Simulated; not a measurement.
**What a change of settings does to a run on CeS**

Structure from Materials Project entry mp-1096 (possibly hypothetical), not relaxed further. The listed cell was then made from it by scaling, straining or moving an atom.

First run: DFT, PBE, PAW with the program's default frozen-core files, scalar-relativistic.

Command: `dft run input.yaml --threads 1 --pin off --max-ram 3072MiB --backend cpu --events-out ev --progress --plain --runs-dir out` The run took about 3.5 s on 1 thread of a shared machine.

```yaml
crystal:
  lattice:
    - [0.0, 2.8790038773, 2.8790038773]
    - [2.8790038773, 0.0, 2.8790038773]
    - [2.8790038773, 2.8790038773, 0.0]
  atoms:
    - { symbol: Ce, position: [0.0, 0.0, 0.0] }
    - { symbol: S, position: [0.5, 0.5, 0.5] }
kpoints:
  mp_grid: { grid: [10, 10, 10] }
scf:
  occupations: { method: fermi_dirac, width: 0.03 }
hamiltonian:
  xc: pbe
  pseudopotentials: { kind: paw }
output:
  forces: true
  stress: true
  eigenvalues: true
  efg: { contact_densities: true }
```

Result: converged; pressure -2.94 GPa; no gap on the k mesh; 7 SCF iterations.

Semilocal functionals without a Hubbard term describe localised f shells poorly; where the shell is localised, the real material differs.

No spin–orbit coupling, which matters for the heavy atoms here.

A second input differs as follows:

```diff
@@ -8,7 +8,8 @@
     - { symbol: S, position: [0.5, 0.5, 0.5] }
 kpoints:
-  mp_grid: { grid: [10, 10, 10] }
+  mp_grid: { grid: [10, 10, 10], kspacing: 0.3 }
 scf:
   occupations: { method: fermi_dirac, width: 0.03 }
+  max_iter: 50
 hamiltonian:
   xc: pbe
```

Q: What is wrong with it, and what does the program do?

A: The fault is a mesh with a zero or a mesh and a spacing. The run refused before any iteration. The log ends:
```
Error: invalid value for `kpoints.mp_grid.kspacing`: mutually exclusive with `grid` — set one or the other
```
